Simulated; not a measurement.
**Which way does LiBr + KCl ⇌ LiCl + KBr run?**

Plane-wave DFT with scalar-relativistic PAW potentials, cutoff 420 eV, Γ-centred meshes chosen by cell and gap, Gaussian smearing with energies taken to zero width. Every cell was relaxed (cell and atoms) in a run of its own, within the symmetry of its start. Functional: PBE.

Total energies hold large constants for each element; a whole number of eV per atom of each element is taken off below, which cancels in a balanced reaction.

| compound | lowest structure computed | structures tried | V (Å³/atom) | gap on mesh (eV) | E (eV per formula unit, common shift removed) |
| --- | --- | --- | --- | --- | --- |
| LiBr | P6_3mc | 6 | 25.65 | 4.92 | -3.0174 |
| KCl | Fm-3m | 5 | 32.43 | 5.05 | -4.2261 |
| LiCl | P6_3mc | 6 | 20.98 | 5.94 | -3.8856 |
| KBr | Fm-3m | 2 | 37.59 | 4.32 | -3.5040 |

Question: Work out the reaction energy at 0 K.

Answer: ΔE = E(LiCl) + E(KBr) − E(LiBr) − E(KCl) = -0.146 eV, or -14 kJ per mole of reaction (-37 meV/atom). The right side is lower: Li takes Cl and K takes Br. Pauling's electronegativities (K 0.82, Li 0.98; Br 2.96, Cl 3.16) would pair K with Cl, the most ionic bond; the result goes the other way, so matching of sizes, lattice energies or covalent bonding outweigh it. The smaller cation ends with the smaller anion, the pairing that gives the greater sum of ionic lattice energies, which go as 1/(r₊ + r₋). All four are computed as solids; where they are solids at ordinary conditions entropy changes little. A lower structure that wasn't tried would shift the value, and mixed crystals may lie lower than either side. This functional puts LiBr lowest in P6_3mc, which isn't its usual phase at room temperature. This functional puts LiCl lowest in P6_3mc, which isn't its usual phase at room temperature.

Time and hardware: 4 timed runs behind this (PBE cell relaxation; inputs of 2 to 4 atoms) took 1.5 to 4 s of wall time each, on 2 to 8 threads of various Arm Neoverse and Intel Xeon processors. Launch command of the longest: `dft run input.yaml --threads 2 --pin off --max-ram 5120MiB --backend cpu --events-out ev --progress --plain --runs-dir out`. The hosts were shared with other jobs. The program was a development build.
